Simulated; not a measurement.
## MnRh under changes of volume

One of the cells (14.103 Å³/atom); the others are scaled copies at fixed shape and fractional positions:

```
CELL_PARAMETERS angstrom
3.04400 0.00000 0.00000
0.00000 3.04400 0.00000
0.00000 0.00000 3.04400
ATOMIC_POSITIONS crystal
Rh 0.50000 0.50000 0.50000
Mn 0.00000 0.00000 0.00000
```

| Property | Result |
| --- | --- |
| Program | unnamed code |
| Functional | r2SCAN |
| Potentials or basis | built-in PAW |
| Cutoff | 500 eV (not typed: the program's choice for these potentials) |
| k mesh | 9 × 9 × 9 |
| Occupations | fermi-dirac, width 0.05 eV |
| Spin | collinear spin, ferromagnetic start |
| Starting moments | [0.6, 4.0] μB |

```tsv
volume (Å³/atom)	energy over the lowest point (meV/atom)	pressure (GPa)	moment (μB per cell)
13.257	?	?	?
13.539	2.84	3.9	4.10
13.821	0.00	-0.3	4.11
14.103	3.97	-3.8	4.13
14.385	13.70	-6.8	4.17
14.667	28.22	-9.4	4.22
14.949	46.92	-11.5	4.27
```

Task: What does the run at 13.257 Å³/atom give?

Result: Energy over the lowest point 13.48 meV/atom; pressure 8.5 GPa; moment 4.10 μB per cell.

Worked out: A Birch-Murnaghan fit of order 3 (a polynomial in V^(-2/3)) to the other rows has its minimum at 13.79 Å³/atom with B0 = V·E''(V) = 191 GPa and B' = 6.9. It gives 13.61 meV/atom at 13.257 Å³/atom, against the run's 13.48, and -dE/dV = 8.6 GPa, against 8.5. A parabola through the other rows of the moment, of slope -0.0182 μB per Å³/atom there, extrapolates to 4.10 μB, against the run's 4.10.

Energies are extrapolated to zero smearing.

Caveats: the magnetic or orbital state may not be the lowest; the PAW data sets come from PBE, with cores solved anew for the run's functional, which leaves a small shift of forces and pressure.

Time and hardware: 7 timed runs behind this (r2SCAN single point; inputs of 2 atoms) took 7.9 to 12 s of wall time each (median 9.2 s), on one thread of Intel Xeon at 2.3 GHz. Launch command: `dft run input.yaml --threads 1 --pin off --max-ram 3584MiB --backend cpu --events-out ev --progress --plain --runs-dir out`. The hosts were shared, so the times are rough. The program was a development build.
